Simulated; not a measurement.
# Ti₂AlN: what the smearing entropy tells about the Fermi level

The calculation used DFT PBE, scalar-relativistic, plane waves, PAW.

```cif
data_structure
_symmetry_space_group_name_H-M 'P 1'
_symmetry_Int_Tables_number 1
_cell_length_a 2.9800
_cell_length_b 2.9800
_cell_length_c 13.6244
_cell_angle_alpha 90.000
_cell_angle_beta 90.000
_cell_angle_gamma 120.000
_cell_volume 104.78
loop_
_atom_site_label
_atom_site_type_symbol
_atom_site_fract_x
_atom_site_fract_y
_atom_site_fract_z
_atom_site_occupancy
Ti1 Ti 0.33333 0.66667 0.08584 1
Ti2 Ti 0.66667 0.33333 0.58584 1
Ti3 Ti 0.66667 0.33333 0.91416 1
Ti4 Ti 0.33333 0.66667 0.41416 1
Al1 Al 0.33333 0.66667 0.75000 1
Al2 Al 0.66667 0.33333 0.25000 1
N1 N 0.00000 0.00000 0.00000 1
N2 N 0.00000 0.00000 0.50000 1
```

* plane-wave cutoff: 420 eV
* Γ-centred k-mesh: 12×12×4
* spin treatment: unpolarised

The same metal under several smearings of width σ, on one mesh. F is the free energy, TS the smearing's entropy term for the cell of 8 atoms, and E = F + TS. Gaussian occupations are ½ erfc[(ε − μ)/σ], and N counts both spins.

| rule | σ (eV) | F − F(narrowest) (meV/atom) | TS (meV/cell) |
| --- | --- | --- | --- |
| Fermi–Dirac | 0.01 | -0.034 | 0.706 |
| Gaussian | 0.01 | 0.000 | 0.107 |
| Gaussian | 0.1 | -0.867 | 15.935 |
| Gaussian | 0.3 | -9.736 | 162.312 |
| Gaussian | 0.5 | -27.637 | 446.614 |

**Question.** For a density of states N (both spins) that is flat over the smeared range, TS = Nσ²/2 (Gaussian) and (π²/3)Nσ² (Fermi–Dirac). What N does each run give?

**Answer.**
| rule | σ (eV) | N (states/eV a cell) |
| --- | --- | --- |
| Fermi–Dirac | 0.01 | 2.15 |
| Gaussian | 0.01 | 2.15 |
| Gaussian | 0.1 | 3.19 |
| Gaussian | 0.3 | 3.61 |
| Gaussian | 0.5 | 3.57 |

Equal entropy needs σ_Gauss = π√(2/3) σ_FD = 2.57 σ_FD, so a Fermi–Dirac width acts like a Gaussian one 2.57 times as large. At moderate widths N lies between 3.19 and 3.61. The drift shows structure in the density of states within the smeared window (a rise with width points to a dip at the Fermi level, a fall to a peak or a steep flank), or a mesh too coarse for the narrower widths. At the narrowest widths only the few mesh levels within σ of μ count, so N can scatter there.

**Question.** To second order F = E0 − TS/2 and E = E0 + TS/2. How well does E0 = (E + F)/2 undo the smearing?

**Answer.**
```
       rule  σ (eV) F − E0(narrowest) (meV/atom) (E + F)/2 − E0(narrowest) (meV/atom)
Fermi–Dirac    0.01                         -0.04                                  0.00
   Gaussian    0.01                         -0.01                                  0.00
   Gaussian     0.1                         -0.87                                  0.12
   Gaussian     0.3                         -9.74                                  0.40
   Gaussian     0.5                        -27.64                                  0.27
```

At Gaussian 0.3 eV the free energy is off by -9.74 meV/atom and the mean by 0.40. What remains is of order σ⁴ plus the mesh error of the narrowest run, which is no exact reference. Forces and stress are derivatives of F, not of E0, so they keep the σ² error.

8 further runs of this set aren't shown.

The entropy is that of a metal with a substantial density of states around the Fermi level. In Ti₂AlN these states are mainly Ti 3d, since the N 2p states lie well below in the Ti–N bonding bands and Al contributes mostly through its hybridisation with Ti. The apparent N rises from 2.15 to 3.61 states/eV a cell as the Gaussian widens to 0.3 eV, then slips to 3.57 at 0.5 eV, so the rise levels off rather than continuing. A shallow minimum between more and less strongly bonding Ti d states could produce this, but so could the sampling of the bands. The two narrowest runs agree on 2.15, yet they draw on the same discrete levels and so don't confirm a dip independently.

Averaging E and F removes most of the smearing shift. Its smaller residual at 0.5 than at 0.3 eV probably reflects cancellation among higher-order terms, not better convergence. The entropy alone can't show how the carriers divide between in-plane and out-of-plane motion.

Run times: 5 timed runs behind this (PBE single point; inputs of 8 atoms) needed 15 to 17 s of wall time each (median 16 s), on 2 threads of Intel Xeon at 2.5 GHz (Skylake/Cascade Lake). Launch command: `dft run input.yaml --threads 2 --pin off --max-ram 5120MiB --backend cpu --events-out ev --progress --plain --runs-dir out`. The hosts were shared, and the program was a development build.
